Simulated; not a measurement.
**EuSe (Fm-3m): anisotropy by the force theorem**

Level of theory: DFT, PBE, all-electron PAW with datasets made for the crystal, scalar-relativistic.

Command: `dft run input.yaml --threads 2 --pin off --max-ram 4096MiB --backend cpu --events-out ev --progress --plain --runs-dir out`

```yaml
crystal:
  lattice:
    - [0.0, 3.0955, 3.0955]
    - [3.0955, 0.0, 3.0955]
    - [3.0955, 3.0955, 0.0]
  atoms:
    - { symbol: Eu, position: [0.0, 0.0, 0.0], spin: 6.8 }
    - { symbol: Se, position: [0.5, 0.5, 0.5] }
magnetization:
  spin_polarized: true
kpoints:
  mp_grid: { grid: [10, 10, 10] }
scf:
  occupations: { method: fermi_dirac, width: 0.05 }
hamiltonian:
  xc: pbe
  pseudopotentials: { kind: all_electron, datasets: crystal }
output:
  eigenvalues: false
  eigenstates:
    nscf_kmesh: { grid: [15, 15, 15] }
    top_band: c43
    magnetocrystalline_anisotropy:
      directions:
        - [0.0, 0.0, 1.0]
        - [0.57735027, 0.57735027, 0.57735027]
        - [0.70710678, 0.70710678, 0.0]
```

Log:

```
settings of this run that can trade accuracy for cost: output.eigenvalues: false. Do not mix this run's numbers with those of runs without the same settings; the input reference describes each key
hamiltonian.pseudopotentials.datasets: crystal makes datasets for this crystal and solves the spheres of its atoms anew in each pass: cutoff 290.0 eV, the density's 1160.0 eV; for an error of 0.50 meV an atom under PBE, 1.0 meV for the cell; an energy difference from a run of another recipe may be off by several times the error for the cell, under r2SCAN by more, where some 0.1 meV an atom stays a …
band count auto-derived: 22 (N_el = 23.0; filled up to band 12; 19 by the electrons, moments and atoms)
Engine: dft
Pseudopotentials: kind: all_electron
Pseudopotential: Eu, paw, valence charge 17, recommended cutoff 290 eV (normal), crystal/all_electron/pbe/scalar/gaussian/Eu, Koelling and Harmon's equation, gaussian nucleus
Pseudopotential: Se, paw, valence charge 6, recommended cutoff 290 eV (normal), crystal/all_electron/pbe/scalar/gaussian/Se, Koelling and Harmon's equation, gaussian nucleus
Functional definition: PBE
  parameter kappa = 0.804
  parameter beta = 0.06672455060314922
  exchange = pbe_x(kappa = kappa, mu = beta*pi^2/3)
  correlation = pbe_c(beta = beta)
a search for the magnetic state begins, with frozen cores and fixed partial waves. It gives no result and prints no iterations
the search for the magnetic state of this step took 12 SCF iterations with frozen cores. It stayed in its first state, in which the spheres begin
Crystal: 2 atoms, lattice volume = 59.323 Å³
Basis set: ecut = 290 eV, 645 PW (Γ), exchange–correlation on 50×50×50 points (8 copies of the dense FFT grid, shifted against one another)
Bands: 22, of which v1, the nominal top of the filled ones, is band 12 counted from 1 (11 counted from 0)
Symmetry: 48 space group operations
Space group: Fm-3m (ITA 225), of the structure as read, at distance tolerance 3.9e-5 Å
Magnetic group: BNS 225.116 (UNI 1618), of the structure as read, at distance tolerance 3.9e-5 Å
k-points: 47 of 1000
Non-local potential: Eu, projectors of the file, l = 0: 2, l = 1: 2, l = 2: 1, l = 3: 2
Non-local potential: Se, projectors of the file, l = 0: 1, l = 1: 1
PAW form: soft (Blöchl's): semilocal exchange-correlation on the pseudo side does not see the compensation charge
PAW one-centre angular grid: Eu, 590 points (default); XC on its mesh's 1841 points in the sphere
PAW one-centre angular grid: Se, 110 points (default); XC on its mesh's 1903 points in the sphere
Initial density: read from a saved state, or passed on in memory by an earlier SCF of this step, an earlier step, the calling program or the single point that the run made first
Starting moments: Σ|m| = 6.8 μB on 1 of 2 sites; this step starts from the density that it was given
Initial wavefunctions: pseudopotential atomic-orbital guess
Functional: x = pbe(κ = 0.804, μ = 0.2195149727645171), c = pbe(β = 0.06672455060314922)
iter 1 solved again at ethr=1.24e-3 eV; its pass at ethr=1.00e-1 eV (dr2=2.85e-1 eV) is discarded
SCF iter   1: F=—  HF=-361201.194364 eV  |F-HF|=—  |Δ(HF+E_count)|=         —  Δρ=2.16e-2 (↑2.16e-2 ↓3.58e-3)  dr2=2.63e-1  dr2_m=5.50e-2  M=7.000 μB ∫|m|=7.151 μB  β_m=0.30  ethr=1.24e-3  ⟨swp⟩=3.5  Hψ=11826  notcnv=0
preconditioner: auto → Kerker (q_TF=auto, 2.330 Å⁻¹)  [metal: Δε(μ)=0.142 eV  Ē_g=12.171 eV  σ=0.050 eV  W_gap=0.45  n_scr=14 (ndim 8)  ℏωp=22.1 eV  f_vac=0.000  D(μ)=0.22/eV (n_scr^D=0)]
spin=Collinear: Kerker preconditioning applied to the charge; magnetization (m = ρ↑ − ρ↓) channel mixes plain (no charge-response kernel on spin).
SCF iter   2: F=—  HF=-361201.122066 eV  |F-HF|=—  |Δ(HF+E_count)|=   7.23e-2  Δρ=1.16e-2 (↑1.16e-2 ↓2.59e-3)  dr2=7.35e-2  dr2_m=1.55e-2  M=6.999 μB ∫|m|=7.140 μB  β_m=0.46  ethr=1.14e-3  ⟨swp⟩=2.0  Hψ=4133  notcnv=0
SCF iter   3: F=—  HF=-361201.063669 eV  |F-HF|=—  |Δ(HF+E_count)|=   5.84e-2  Δρ=4.92e-3 (↑4.92e-3 ↓1.16e-3)  dr2=1.79e-2  dr2_m=2.82e-3  M=6.999 μB ∫|m|=7.134 μB  β_m=0.47  ethr=3.20e-4  ⟨swp⟩=2.5  Hψ=5775  notcnv=0
SCF iter   4: F=—  HF=-361201.061099 eV  |F-HF|=—  |Δ(HF+E_count)|=   2.57e-3  Δρ=2.60e-3 (↑2.60e-3 ↓5.84e-4)  dr2=3.65e-3  dr2_m=9.23e-4  M=6.990 μB ∫|m|=7.117 μB  β_m=0.74  ethr=7.79e-5  ⟨swp⟩=3.0  Hψ=4902  notcnv=0
SCF iter   5: F=—  HF=-361201.061653 eV  |F-HF|=—  |Δ(HF+E_count)|=   5.55e-4  Δρ=9.51e-4 (↑9.51e-4 ↓1.74e-4)  dr2=6.25e-4  dr2_m=1.49e-4  M=6.994 μB ∫|m|=7.125 μB  β_m=0.81  ethr=1.59e-5  ⟨swp⟩=2.6  Hψ=4004  notcnv=0
SCF iter   6: F=—  HF=-361201.061580 eV  |F-HF|=—  |Δ(HF+E_count)|=   7.29e-5  Δρ=9.76e-4 (↑9.76e-4 ↓8.47e-5)  dr2=7.77e-4  dr2_m=1.17e-4  M=6.995 μB ∫|m|=7.126 μB  β_m=0.91  ethr=2.72e-6  ⟨swp⟩=2.0  Hψ=4729  notcnv=0  defer=1
SCF iter   7: F=—  HF=-361201.061409 eV  |F-HF|=—  |Δ(HF+E_count)|=   1.72e-4  Δρ=3.06e-4 (↑3.06e-4 ↓3.11e-5)  dr2=8.21e-5  dr2_m=1.09e-5  M=6.994 μB ∫|m|=7.124 μB  β_m=0.95  ethr=2.72e-6  ⟨swp⟩=2.0  Hψ=3200  notcnv=0  defer=1
iter 8 solved again at ethr=8.12e-9 eV; its pass at ethr=3.57e-7 eV (dr2=1.87e-6 eV) is discarded
SCF iter   8: F=—  HF=-361201.061394 eV  |F-HF|=—  |Δ(HF+E_count)|=   1.41e-5  Δρ=4.13e-5 (↑4.13e-5 ↓8.38e-6)  dr2=1.26e-6  dr2_m=2.92e-7  M=6.993 μB ∫|m|=7.123 μB  β_m=0.89  ethr=8.12e-9  ⟨swp⟩=3.9  Hψ=7497  notcnv=0
eigensolver tolerance schedule: the retry pair's looser diagonalisation over-reported the residual by 0.48 of it (diagonalisation noise at 0.50 of the residual, at the tolerance the schedule requests for it); recorded, not acted on — ethr = c·dr2/N_el stays at c = 1.0e-1
SCF iter   9: F=—  HF=-361201.061394 eV  |F-HF|=—  |Δ(HF+E_count)|=   6.75e-7  Δρ=6.70e-6 (↑6.70e-6 ↓2.65e-6)  dr2=6.14e-8  dr2_m=6.41e-9  M=6.993 μB ∫|m|=7.123 μB  β_m=0.94  ethr=5.47e-9  ⟨swp⟩=2.1  Hψ=3178  notcnv=0
SCF iter  10: F=-361201.061394 eV  HF=-361201.061394 eV  |F-HF|=4.07e-10  |Δ(HF+E_count)|=   1.11e-8  Δρ=2.03e-6 (↑2.03e-6 ↓8.27e-7)  dr2=5.19e-9  dr2_m=5.22e-10  M=6.993 μB ∫|m|=7.123 μB  ethr=2.67e-10  ⟨swp⟩=3.4  Hψ=3776  notcnv=0
SCF 1 converged in 10 iterations: F = -361201.061394 eV  dr2 = 5.19e-9
  greatest PAW one-centre occupation: 1.000 electrons in one spin orbital (limit 2), on the Eu atom at site 0 (counted from 0), in its partial waves of l = 0
NSCF: frozen V_eff on 120 k-points
Magnetocrystalline anisotropy: 0 of 120 k-points coupled
Magnetocrystalline anisotropy: 64 of 120 k-points coupled
Magnetocrystalline anisotropy: 120 of 120 k-points coupled
SCF converged after 10 iterations
Magnetization: 6.9931 μB (14.9965 up, 8.0035 down)
Absolute magnetization: 7.1234 μB (∫|ρ↑−ρ↓|)
Spin contamination: 0.0682 ħ² per cell (⟨S²⟩ above its minimum at these occupations)
Per-site moments (μB) at R_I (Å): [(6.807298515232846, 1.27689375), (-0.061895938998493244, 1.27689375)]
Free energy (F): -361201.061394 eV
Harris-Foulkes:  -361201.061394 eV  (|F-HF|=4.07e-10)
Internal energy: -361201.052382 eV  (E = F + TS)
E sigma→0 (E₀):  -361201.056888 eV
Entropy (-TS):   -0.009012 eV (-4.506 meV/atom)
Past the cutoff: waves up to 1.5 times it would add -0.001015 eV an atom, which no energy here includes
By the cutoff:   a pressure is off by up to 0.037 GPa (6 times that energy over an atom's volume, and 0.004 GPa: a bound that held against runs at twice the plane waves)
Past the cutoffs: a stress includes 0.0156 GPa for waves and charges beyond them
In the spheres:  the bands' charges fall short by 3.3e-6 e at most (sound up to 1e-3)
Fermi energy:    12.091776 eV
--- Per-component energies (eV) ---
  E_band       = 33.363351
  E_kinetic    = 312.315461
  E_local      = -1807.286529  (includes V_loc(G=0)·N_el)
  E_nonlocal   = 202.825253
  E_hartree    = 862.372627
  E_xc         = -178.768393
  E_vxc        = -227.311356  (∫ρ·V_xc dr)
  E_paw        = -363617.465432  (= ΣΔE_a)
  E_vpaw       = -5188.294578  (= ΣTr[D̂ρ^β])
  E_ewald      = -1991.418733
  E_smearing   = -0.009012  (= −TS)
  E_closure    = 5016.373364  (closes the sum)
  Σ components = -361201.061394   (vs F -361201.061394, Δ=0.00e0)
  The terms above E_closure are by the made datasets' own strengths, without shells solved beside the bands.
--- Band table (eV; the first three rows and the last of 94) ---
  k-point 0 ↑: bands = ["-29.3601", "-8.1634", "-8.1634", "-8.1634", "-1.4760", "9.6789", "9.6789", "9.6789", "11.6726", "11.7990", "11.7990", "11.7990", "12.1204", "12.1204", "12.1204", "12.6018", "13.1756", "13.1756", "13.1756", "13.9735"]
  k-point 1 ↑: bands = ["-29.3594", "-8.1868", "-8.1648", "-8.1648", "-1.4132", "9.2522", "9.5425", "9.5425", "11.6697", "11.7836", "11.7836", "11.7994", "11.9609", "12.0196", "12.0196", "12.9914", "13.3534", "13.3534", "13.5002", "14.3442"]
  k-point 2 ↑: bands = ["-29.3575", "-8.2466", "-8.1686", "-8.1686", "-1.2463", "8.4297", "9.2263", "9.2263", "11.6625", "11.7513", "11.7513", "11.8003", "11.8508", "11.8861", "11.8861", "13.2551", "13.7934", "13.7934", "14.5776", "15.2469"]
  k-point 46 ↓: bands = ["-26.2747", "-6.0490", "-6.0078", "-6.0018", "-0.9926", "8.5012", "8.6011", "8.8464", "13.6760", "15.0620", "15.8929", "16.2848", "16.3470", "16.3745", "16.5107", "16.6089", "16.6779", "16.7630", "16.8599", "17.5657"]
settings of this run that can trade accuracy for cost: output.eigenvalues: false. Do not mix this run's numbers with those of runs without the same settings; the input reference describes each key
```

magnetocrystalline_anisotropy.tsv:

```
# direction_x	direction_y	direction_z	energy_mev	energy_tetrahedra_mev	beyond_first_order_mev	atom_0_mev	atom_1_mev	spread_mev	spread_tetrahedra_mev	orbital_0_along_direction_mub	orbital_1_along_direction_mub
# format = dft-magnetocrystalline-anisotropy/3
# nscf_kmesh_grid = 15 15 15
# nscf_kmesh_shift = 0 0 0
# n_bands = 55
# occupation_method = fermi_dirac
# smearing_width_ev = 0.05
# xc_rung = gga
# a1_ang = 0 3.0955 3.0955
# a2_ang = 3.0955 0 3.0955
# a3_ang = 3.0955 3.0955 0
# atom = 0 Eu 0 0 0
# atom = 1 Se 0.5 0.5 0.5
# kernel_functional = own
# kernel_scale = 1.0457
# goldstone_residual = 0.029602
# bands_end_over_fermi_ev = 34.036
# easy_direction_run = 0
# easy_direction_tetrahedra = 0
0	0	1	0	0	0.042349	0	0	0	0	-0.23185	0.0013038
0.57735	0.57735	0.57735	0.37885	0.95064	0.033314	0.4645	-0.03473	0.14576	0.95733	-0.22385	0.00099745
0.70711	0.70711	0	0.26941	0.59615	0.035808	0.31705	-0.02324	0.18814	1.1841	-0.22641	0.0011012
```

Site moments (μB): Eu1 6.81, Se2 -0.06. Cell moment 6.99 μB.

The magnetic group in the log treats spin as a scalar label, without spin–orbit coupling.

Without U a semilocal functional puts the f levels too near the Fermi level, which can change moments and the order of magnetic states; site and cell moments are spin moments. With open f shells a run can end in a state that isn't the lowest. The program couldn't verify every level among the many empty bands that the force theorem sums over. The magnetic state is the one that this cell and start allow. It needn't be the compound's measured order, which may need a larger cell or be absent.

It took 2.3 min on 2 threads of Arm Neoverse V2, on a shared host, peak memory 1.2 GiB.
